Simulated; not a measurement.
**NaFeO2-type NaGdS2**

**The experiment.** The Crystallography Open Database holds a measured cell of trigonal NaGdS2 (space group R-3m) at 293 K (2022, doi:10.1021/acs.chemmater.1c04105): a, c = 4.013, 19.919 Å, 23.16 Å³/atom.

Method: PBE+U (U_eff = 6 eV on Gd 4f), scalar-relativistic; collinear spin; PAW, 420 eV, 8×8×8 k-mesh, Gaussian smearing of 0.05 eV; PAW files: the program's generated set soft_2.

```
CELL_PARAMETERS angstrom
2.01877 1.16554 6.69073
-2.01877 1.16554 6.69073
0.00000 -2.33108 6.69073
ATOMIC_POSITIONS crystal
Na 0.50000 0.50000 0.50000
Gd 0.00000 0.00000 0.00000
S 0.25708 0.25708 0.25708
S 0.74292 0.74292 0.74292
```

The start was a prototype's sites filled with these elements; the Crystallography Open Database holds the compound in this structure.

Magnetic state: ferromagnetic, site spin moments Gd 6.98 μB.

The geometry was relaxed with PBE+U and stays fixed; the gap of the first row includes a band path, the others are on their meshes. A negative pressure means that the level wants a smaller cell.

```tsv
level	k-mesh	gap (eV)	P (GPa)	largest spin moment (μB)	f electrons (Löwdin)
PBE+U (U_eff = 6 eV on Gd 4f)	8×8×8	1.99	0.0	6.98	7.04
```

(1) What do the gap, the largest spin moment and the pressure become under PBE+U (U_eff = 1 eV on Gd 4f) (8×8×8)?

(2) And under PBE+U (U_eff = 6 eV on Gd 4f) with spin–orbit coupling, moments started along [001] (8×8×8): gap, the largest spin moment, pressure?

(3) And under PBE+U (U_eff = 2 eV on Gd 4f) (8×8×8): gap, the largest spin moment, pressure?

Answers:

(1) Gap 2.02 eV, pressure -0.3 GPa, largest spin moment 6.92 μB.

(2) Gap 1.94 eV, pressure 0.0 GPa, largest spin moment 6.67 μB.

(3) Gap 2.01 eV, pressure -0.2 GPa, largest spin moment 6.94 μB.

**Reading the ladder.**

To first order a pressure P at this geometry moves the equilibrium volume by ΔV/V ≈ P/B0, with B0 = 42 GPa from PBE+U's equation of state: PBE+U (U_eff = 1 eV on Gd 4f) −0.26/42.5 = −0.6 %, about 23.5 Å³/atom; PBE+U (U_eff = 2 eV on Gd 4f) −0.22/42.5 = −0.5 %, about 23.5 Å³/atom (from 23.61). These are estimates, not relaxations.

The database's cell has 23.16 Å³/atom; among these estimates PBE+U (U_eff = 1 eV on Gd 4f) comes closest, with PBE+U (U_eff = 2 eV on Gd 4f) about as close.

From U = 1 to 6 eV on Gd the pressure goes from -0.3 to 0.0 GPa, the gap on the mesh from 2.02 eV to 1.99 eV, and the largest spin moment goes from 6.92 to 6.98 μB. The gap hardly moves, so neither edge belongs to the shell that U acts on.

**Comparison.** The computed cell (4.038, 20.072 Å, 23.61 Å³/atom) differs from the database's by +2.0 % in volume, about +0.7 % in length. PBE tends to overestimate volumes, and a Hubbard U, which takes the open shell out of the bonding, usually adds to that.

Site moments are integrated over atomic spheres, and over Gaussian weights of 0.5 Å with spin–orbit coupling, which catches less, so rows with and without it don't compare exactly; the coupling itself also lowers spin moments.

The run wasn't fully tested for a lower electronic state.

Pressures are a third of the stress tensor's trace.

Run times: 11 of the runs behind this (inputs of 4 atoms) took 21 s to 1.9 min of wall time each (median 93 s), on 2 threads (processor not recorded). Of these: PBE+U single point (2 runs), 21 to 31 s each; PBE+U single point with spin-orbit coupling, 93 s; PBE+U fixed-volume relaxation (7 runs), 92 s to 1.9 min each. Each time covers all that its run computed. The program was a development build.
